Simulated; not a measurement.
# Si: the effect of functional

Si:

```xyz
1
Lattice="-1.6588 1.6588 1.3462 1.6588 -1.6588 1.3462 1.6588 1.6588 -1.3462" Properties=species:S:1:pos:R:3 pbc="T T T"
Si    0.0000    0.0000    0.0000
```

This isn't the form of Si at room conditions, which is diamond.

The cell isn't the ideal one: volume scaled by 1.06.

Alike in all runs:

- Program: an electronic-structure code
- Task: single point
- Potentials or basis: all-electron LAPW, scalar-relativistic
- Basis error allowed: 0.001 eV/atom
- k mesh: 13 × 13 × 13
- Occupations: fermi-dirac, width 0.05 eV
- Spin: no spin polarisation

**Question.** One run gave: pressure -4.1 GPa. Which functional did it use?
A. r2SCAN
B. LDA
C. PBEsol

**Answer.** C.

```csv
functional,cutoff,pressure (GPa)
LDA,146 eV (chosen from the basis error),-5.0
PBEsol,145 eV (chosen from the basis error),-4.1
r2SCAN,144 eV (chosen from the basis error),-4.8
```

Wall times: LDA single point, 8.3 s; PBEsol single point, 8.7 s; r2SCAN single point, 9.8 s. They ran on one thread of Arm Neoverse N1. This isn't a like-for-like benchmark. The hosts were shared with other jobs. The program was a development build.
